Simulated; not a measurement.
Runs of the program on MnSb. It takes space group Fm-3m (No. 225, cubic). Conventional cell: a = 5.590 Å, b = 5.590 Å, c = 5.590 Å, α = 90.00°, β = 90.00°, γ = 90.00°. Sb (site symmetry m-3m) is surrounded by 6 Mn at 2.80 Å. Around Mn (site symmetry m-3m) lie 6 Sb at 2.80 Å. The cell comes from a database or a generator and needn't be the stable form of this composition.

```tsv
level	U	hubbard projectors	double counting	gap on the mesh (eV)	pressure (GPa)	moment (μB)	relaxed volume (Å³/atom)
r2SCAN+U	Mn d U = 2 eV	ortho-atomic (the default)	fll (the default)	none	0.0	4.12	23.51
r2SCAN+U	Mn d U = 6 eV	ortho-atomic (the default)	fll (the default)	none	0.0	4.18	(b)
r2SCAN+U	Mn d U = 1 eV	ortho-atomic (the default)	fll (the default)	none	0.0	4.09	22.98
r2SCAN+U	Mn d U = 3 eV	ortho-atomic (the default)	fll (the default)	none	0.0	4.12	24.01
r2SCAN+U	Mn d U = 5 eV	ortho-atomic (the default)	fll (the default)	none	0.0	(c)	24.96
r2SCAN+U	Mn d U = 8 eV	ortho-atomic (the default)	fll (the default)	none	0.0	4.27	(d)
r2SCAN	-	-	-	none	0.0	(a)	22.39
r2SCAN+U	Mn d U = 4 eV	ortho-atomic (the default)	fll (the default)	none	0.0	4.14	24.48
```

Alike in all rows: task relaxation of cell and atoms; potentials or basis built-in PAW; spin collinear, ferromagnetic start; cell relaxed; k mesh 8 × 8 × 8; cutoff (eV) 500; smearing fermi-dirac 0.05 eV.

Task: Estimate the missing entries.

Result: (a) 4.02; (b) 25.39; (c) 4.17; (d) 26.16.

Caveats: the magnetic or orbital state may not be the lowest; the plane-wave basis is chosen anew once the cell has moved, so the energies of steps on either side of that aren't comparable; a cell with one magnetic atom can't hold antiferromagnetic order, which such compounds often take; the PAW data sets come from PBE, with cores solved anew for the run's functional, which leaves a small shift of forces and pressure; the U is typed as a test and isn't derived for this compound (some runs); the volume moved by over 15 % (some runs).

A k mesh can miss the band edges, and the runs leave out spin-orbit coupling on Sb.

A gap of «none» marks a metal or a gap under the smearing width.

Runs at the PBE level aren't shown here.

Wall-clock times with 2 atoms in the input: r2SCAN cell relaxation, 18 s; r2SCAN+U cell relaxation (7 runs), 31 to 40 s each. They ran on 2 threads of Arm Neoverse V2. Launch command: `dft run input.yaml --threads 2 --pin off --max-ram 5632MiB --backend cpu --events-out ev --progress --plain --runs-dir out`. This isn't a like-for-like benchmark. The hosts were shared with other jobs. The program was a development build.
